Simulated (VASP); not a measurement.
# Sn (P6_3/mmc) in VASP: notebook, part 2 of 2

VASP 6.6.1.

### 4 Single point, r2SCAN

This run uses another cell than the first one: it holds 1 atom, not 4.

Input file POSCAR:

```
Sn
1.0
   -2.0244869154      2.0244869154      1.6557562900
    2.0244869154     -2.0244869154      1.6557562900
    2.0244869154      2.0244869154     -1.6557562900
Sn
1
Direct
    0.0000000000      0.0000000000      0.0000000000
```

Input file INCAR.step1:

```
SYSTEM = Sn
PREC = Accurate ; ENCUT = 520
ISMEAR = 0 ; SIGMA = 0.1
LREAL = .FALSE. ; LASPH = .TRUE.
NELM = 100 ; NBANDS = 13
GGA = PE ; ALGO = Normal
EDIFF = 1E-4 ; LWAVE = .TRUE.
LCHARG = .FALSE.
```

Input file INCAR.step2:

```
SYSTEM = Sn
PREC = Accurate ; ENCUT = 520
EDIFF = 1E-6 ; ISMEAR = 0
SIGMA = 0.1 ; LREAL = .FALSE.
LASPH = .TRUE. ; NELM = 100
ALGO = Normal ; ISIF = 2
LWAVE = .FALSE. ; LCHARG = .FALSE.
METAGGA = R2SCAN ; LMIXTAU = .TRUE.
NBANDS = 13 ; ISTART = 1
```

Input file KPOINTS:

```
regular mesh
0
G
  16 16 16
  0 0 0
```

Potentials or basis: VASP PAW PBE potentials, release 64 (Sn_d).

Launch:

```sh
cat potpaw_PBE.64/Sn_d/POTCAR > POTCAR
cp INCAR.step1 INCAR
mpirun -np 1 vasp_std > vasp.out
cp INCAR.step2 INCAR
mpirun -np 1 vasp_std > vasp.out
```

OUTCAR:

```text
SYSTEM = Sn
   PREC = Accurate
   ENCUT = 520
   EDIFF = 1E-6
   ISMEAR = 0
   LREAL = .FALSE.
   LASPH = .TRUE.
   NELM = 100
   ISIF = 2
   METAGGA = R2SCAN
   ISTART = 1

 ion  position               nearest neighbor table
   1  0.000  0.000  0.000-

  LATTYP: Found a body centered tetragonal cell.
 ALAT       =     4.0489738308
 C/A-ratio  =     0.8178646537

  Lattice vectors:

 A1 = (  -2.0244869154,   2.0244869154,   1.6557562900)
 A2 = (   2.0244869154,  -2.0244869154,   1.6557562900)
 A3 = (   2.0244869154,   2.0244869154,  -1.6557562900)

Analysis of symmetry for initial positions (statically):
=====================================================================
 Subroutine PRICEL returns:
 Original cell was already a primitive cell.

 Routine SETGRP: Setting up the symmetry group for a
 body centered tetragonal supercell.

 Subroutine GETGRP returns: Found 16 space group operations
 (whereof 16 operations were pure point group operations)
 out of a pool of 16 trial point group operations.

The static configuration has the point symmetry D_4h.

Analysis of symmetry for dynamics (positions and initial velocities):
=====================================================================
 Subroutine PRICEL returns:
 Original cell was already a primitive cell.

 Routine SETGRP: Setting up the symmetry group for a
 body centered tetragonal supercell.

 Subroutine GETGRP returns: Found 16 space group operations
 (whereof 16 operations were pure point group operations)
 out of a pool of 16 trial point group operations.

The dynamic configuration has the point symmetry D_4h.

 Subroutine INISYM returns: Found 16 space group operations
 (whereof 16 operations are pure point group operations),
 and found     1 'primitive' translations

----------------------------------------------------------------------------------------

                                     Primitive cell

[... 116 lines left out ...]
   IVDW    =     0    specifies the selected vdW correction
   LEPSILON=     F    determine dielectric tensor
   LRPA    =     F    only Hartree local field effects (RPA)
 non-spin polarized calculation
 Gauss-broadening in eV      SIGMA  =   0.10
  energy-cutoff  :      520.00
  volume of cell :       27.14
 maximum number of plane-waves:       750
 NGX is ok and might be reduce to    28

 number of electron      14.0000000 magnetization

 Free energy of the ion-electron system (eV)
  ---------------------------------------------------
  ext. energy  EPLUGINS =         0.00000000
  ---------------------------------------------------
  free energy    TOTEN  =       -24.51837837 eV

  energy without entropy =      -24.51593277  energy(sigma->0) =      -24.51715557

 E-fermi :   8.0358     XC(G=0): -11.2533

 val. band max:        8.0342829932   @ k =   0.5000   0.1875   0.0000
 cond. band min:       8.0419980984   @ k =  -0.3750   0.3750   0.3750
 fundamental gap:      0.0077151051
 Fermi energy:         8.0357875212

 k-point     1 :       0.0000    0.0000    0.0000
  band No.  band energies     occupation
      1     -14.2544      2.00000
      2     -14.1671      2.00000
      3     -14.1671      2.00000
      4     -14.1629      2.00000
      5     -14.0391      2.00000
      6      -3.6493      2.00000
      7      15.2249      0.00000
      8      15.2250      0.00000
      9      18.0691      0.00000
     10      18.6684      0.00000
     11      20.3758      0.00000
     12      21.3496      0.00000
     13      21.3496      0.00000
[... 354 lines left out ...]
  band No.  band energies     occupation
      1     -14.2499      2.00000
      2     -14.1681      2.00000
      3     -14.1648      2.00000
      4     -14.1605      2.00000
      5     -14.0410      2.00000
      6      -3.5713      2.00000
      7      14.1775      0.00000
      8      15.2839      0.00000
      9      17.7855      0.00000
     10      19.1955      0.00000
     11      20.4724      0.00000
     12      21.1204      0.00000
     13      21.8137      0.00000

 [... further k-points ...]

------------------------ aborting loop because EDIFF is reached ----------------------------------------

  FORCE on cell =-STRESS in cart. coord.  units (eV):
  Direction    XX          YY          ZZ          XY          YZ          ZX
  --------------------------------------------------------------------------------------
  -------------------------------------------------------------------------------------
  Total        0.0065944      0.0065944      0.0100850      0.0000000      0.0000000      0.0000000
  in kB        0.3892227      0.3892227      0.5952521      0.0000000      0.0000000      0.0000000
  external PRESSURE =       0.4578992 kB  Pullay stress =       0.0000000 kB

 VOLUME and BASIS-vectors are now :
 -----------------------------------------------------------------------------
  energy-cutoff  :      520.00
  volume of cell :       27.14
      direct lattice vectors                 reciprocal lattice vectors
    -2.024486915  2.024486915  1.655756290     0.000000000  0.246976158  0.301976808
     2.024486915 -2.024486915  1.655756290     0.246976158  0.000000000  0.301976808
     2.024486915  2.024486915 -1.655756290     0.246976158  0.246976158  0.000000000

 POSITION                                       TOTAL-FORCE (eV/Angst)
 -----------------------------------------------------------------------------------
      0.00000      0.00000      0.00000        -0.000000     -0.000000      0.000000
 -----------------------------------------------------------------------------------
    total drift:                               -0.000000     -0.000000     -0.000000

  FREE ENERGIE OF THE ION-ELECTRON SYSTEM (eV)
  ---------------------------------------------------
  free  energy   TOTEN  =       -24.5183783686 eV

  energy  without entropy=      -24.5159327726  energy(sigma->0) =      -24.51715557
```

It took 4.6 min on 1 thread of Intel Xeon Platinum 8559C (Emerald Rapids), shared host; peak memory 0.25 GiB.

What came out:

- Free energy: -24.5184 eV
- Pressure: 0.0 GPa
- Band gap on the k mesh: none (metal or under the smearing width)

Levels at points of the mesh, in eV from the Fermi level:
| k point | band 4 | band 5 | band 6 | band 7 | band 8 | band 9 | band 10 | band 11 |
| --- | --- | --- | --- | --- | --- | --- | --- | --- |
| (0.00, 0.00, 0.00) | -22.20 | -22.07 | -11.69 | 7.19 | 7.19 | 10.03 | 10.63 | 12.34 |
| (0.50, 0.00, 0.00) | -22.04 | -22.02 | -5.95 | -4.49 | 3.17 | 4.67 | 7.67 | 7.83 |
| (0.50, 0.50, 0.00) | -22.12 | -22.03 | -7.63 | -4.99 | 6.16 | 8.30 | 11.01 | 11.54 |
| (0.50, 0.50, 0.50) | -22.04 | -22.01 | -3.34 | -1.81 | -1.81 | 2.67 | 3.44 | 6.47 |

Caveat: the PAW data sets were made with another functional, which shifts forces and pressure a little.

### 5 Single point, r2SCAN

This run uses another cell than the first one, of 26.66 Å³/atom, 0.698 times its volume.

Input file POSCAR:

```
Sn
1.0
    2.6097766868     -2.4483417270      0.0000000000
    2.6097766868      2.4483417270      0.0000000000
    0.0000000000      0.0000000000      8.3445763084
Sn
4
Direct
    0.7503386103      0.2496613897      0.1265549526
    0.7496613897      0.2503386103      0.6265549526
    0.2496613897      0.7503386103      0.8734450474
    0.2503386103      0.7496613897      0.3734450474
```

Input file INCAR.step1:

```
PREC = Accurate
ENCUT = 520
ISMEAR = 0
SIGMA = 0.1
LREAL = F
LASPH = T
NELM = 100
NBANDS = 36
GGA = PE
ALGO = Normal
EDIFF = 1E-4
LWAVE = T
LCHARG = F
```

Input file INCAR.step2:

```
PREC = Accurate
ENCUT = 520
EDIFF = 1E-7
ISMEAR = 0
SIGMA = 0.1
LREAL = F
LASPH = T
NELM = 100
ALGO = Normal
ISIF = 2
LWAVE = F
LCHARG = F
METAGGA = R2SCAN
LMIXTAU = T
NBANDS = 36
ISTART = 1
```

Input file KPOINTS:

```
regular mesh
0
Gamma
  4 4 2
```

Launch:

```sh
cat potpaw_PBE.64/Sn_d/POTCAR > POTCAR
cp INCAR.step1 INCAR
mpirun -np 1 vasp_std > vasp.out
cp INCAR.step2 INCAR
mpirun -np 1 vasp_std > vasp.out
```

Run time: 2.7 min. Hardware: 1 thread of Intel Xeon Platinum 8488C (Sapphire Rapids), shared host; peak memory 0.23 GiB.

Results (log left out):

```
Free energy            : -98.2569 eV
Pressure               : -0.1 GPa
Largest force          : 0.004 eV/Å
Band gap on the k mesh : none (metal or under the smearing width)
```

Forces on the atoms (eV/Å):
```
Sn   0.000  0.002 -0.004
Sn   0.000 -0.002 -0.004
Sn   0.000 -0.002  0.004
Sn   0.000  0.002  0.004
```

Stress tensor (GPa, compression positive):
```
-0.37  0.00  0.00
 0.00 -0.24  0.00
 0.00  0.00  0.28
```

Levels at points of the mesh, in eV from the Fermi level:
```csv
k point,band 26,band 27,band 28,band 29,band 30,band 31
"(0.00, 0.00, 0.00)",0.27,0.87,2.89,3.06,3.34,3.49
"(0.50, 0.00, 0.00)",-4.94,1.09,1.09,1.34,1.34,3.84
"(0.50, 0.50, 0.00)",-4.28,-2.16,-2.00,-1.69,-1.53,-0.87
"(0.00, 0.00, 0.50)",0.97,1.06,1.06,1.53,1.53,5.34
"(0.50, 0.00, 0.50)",-2.71,-2.71,-2.71,3.98,3.98,3.98
"(0.50, 0.50, 0.50)",-4.03,-3.60,-3.60,0.15,0.15,0.96
```

Caveat: the k mesh is coarse (spacing up to 0.44 Å⁻¹), so the values aren't converged; the PAW data sets were made with another functional, which shifts forces and pressure a little.

### 6 Single point, r2SCAN

This run uses another cell than the first one: it holds 1 atom, not 4.

Input file POSCAR:

```
Sn
1.0
    3.0544030747      0.0000000000      0.0000000000
    0.0000000000      3.0544030747      0.0000000000
    0.0000000000      0.0000000000      3.0544030747
Sn
1
Direct
    0.0000000000      0.0000000000      0.0000000000
```

Input file INCAR.step1:

```
SYSTEM = Sn
PREC = Accurate ; ENCUT = 520
ISMEAR = 0 ; SIGMA = 0.1
LREAL = .FALSE. ; LASPH = .TRUE.
NELM = 100 ; NBANDS = 13
GGA = PE ; ALGO = Normal
EDIFF = 1E-4 ; LWAVE = .TRUE.
LCHARG = .FALSE.
```

Input file INCAR.step2:

```
SYSTEM = Sn
PREC = Accurate ; ENCUT = 520
EDIFF = 1E-6 ; ISMEAR = 0
SIGMA = 0.1 ; LREAL = .FALSE.
LASPH = .TRUE. ; NELM = 100
ALGO = Normal ; ISIF = 2
LWAVE = .FALSE. ; LCHARG = .FALSE.
METAGGA = R2SCAN ; LMIXTAU = .TRUE.
NBANDS = 13 ; ISTART = 1
```

Input file KPOINTS:

```
regular mesh
0
G
  18 18 18
  0 0 0
```

Potentials or basis: VASP PAW PBE potentials, release 64 (Sn_d).

Launch:

```sh
cat potpaw_PBE.64/Sn_d/POTCAR > POTCAR
cp INCAR.step1 INCAR
mpirun -np 1 vasp_std > vasp.out
cp INCAR.step2 INCAR
mpirun -np 1 vasp_std > vasp.out
```

OUTCAR:

```text
SYSTEM = Sn
   PREC = Accurate
   ENCUT = 520
   EDIFF = 1E-6
   ISMEAR = 0
   LREAL = .FALSE.
   LASPH = .TRUE.
   NELM = 100
   ISIF = 2
   METAGGA = R2SCAN
   ISTART = 1

 ion  position               nearest neighbor table
   1  0.000  0.000  0.000-

  LATTYP: Found a simple cubic cell.
 ALAT       =     3.0544030747

  Lattice vectors:

 A1 = (   3.0544030747,   0.0000000000,   0.0000000000)
 A2 = (   0.0000000000,   3.0544030747,   0.0000000000)
 A3 = (   0.0000000000,   0.0000000000,   3.0544030747)

[... 564 lines left out ...]

 [... further k-points ...]

------------------------ aborting loop because EDIFF is reached ----------------------------------------

  FORCE on cell =-STRESS in cart. coord.  units (eV):
  Direction    XX          YY          ZZ          XY          YZ          ZX
  --------------------------------------------------------------------------------------
  -------------------------------------------------------------------------------------
  Total       -0.0080349     -0.0080349     -0.0080349     -0.0000000     -0.0000000      0.0000000
  in kB       -0.4517654     -0.4517654     -0.4517654     -0.0000000     -0.0000000      0.0000000
  external PRESSURE =      -0.4517654 kB  Pullay stress =       0.0000000 kB

 VOLUME and BASIS-vectors are now :
 -----------------------------------------------------------------------------
  energy-cutoff  :      520.00
  volume of cell :       28.50
      direct lattice vectors                 reciprocal lattice vectors
     3.054403075  0.000000000  0.000000000     0.327396213  0.000000000  0.000000000
     0.000000000  3.054403075  0.000000000     0.000000000  0.327396213  0.000000000
     0.000000000  0.000000000  3.054403075     0.000000000  0.000000000  0.327396213

 POSITION                                       TOTAL-FORCE (eV/Angst)
 -----------------------------------------------------------------------------------
      0.00000      0.00000      0.00000         0.000000      0.000000      0.000000
 -----------------------------------------------------------------------------------
    total drift:                                0.000000     -0.000000      0.000000

  FREE ENERGIE OF THE ION-ELECTRON SYSTEM (eV)
  ---------------------------------------------------
  free  energy   TOTEN  =       -24.6093611050 eV

  energy  without entropy=      -24.6072477120  energy(sigma->0) =      -24.60830441
```

Wall time 98 s (1 thread of Intel Xeon Platinum 8488C (Sapphire Rapids), shared host); peak memory 0.2 GiB.

What came out:

* Free energy: -24.6094 eV
* Pressure: 0.0 GPa
* Band gap on the k mesh: none (metal or under the smearing width)

Caveat: the PAW data sets were made with another functional, which shifts forces and pressure a little.

### 7 The runs side by side

| cell | k mesh | mesh quality | gap on the mesh (eV) | pressure (GPa) |
| --- | --- | --- | --- | --- |
| P6_3/mmc, 38.21 Å³/atom | 6 × 6 × 2 | not flagged | none | 32.6 |
| I4_1/amd, 27.65 Å³/atom | 6 × 6 × 6 | coarse | none | -0.2 |
| I4/mmm, 27.14 Å³/atom | 16 × 16 × 16 | not flagged | none | 0.0 |
| Cmce, 26.66 Å³/atom | 4 × 4 × 2 | coarse | none | -0.1 |
| Pm-3m, 28.5 Å³/atom | 18 × 18 × 18 | not flagged | none | 0.0 |

Alike in all rows: task single point; level r2SCAN; potentials or basis VASP PAW PBE potentials, release 64 (Sn_d); no spin polarisation; cutoff (eV) 520; smearing gaussian 0.1 eV.

Caveats: some runs use coarse meshes; the PAW data sets were made with another functional, which shifts forces and pressure a little; the pressure on the cell as given is tens of GPa (some runs).

Absolute energies hang on the potentials; compare differences alone.
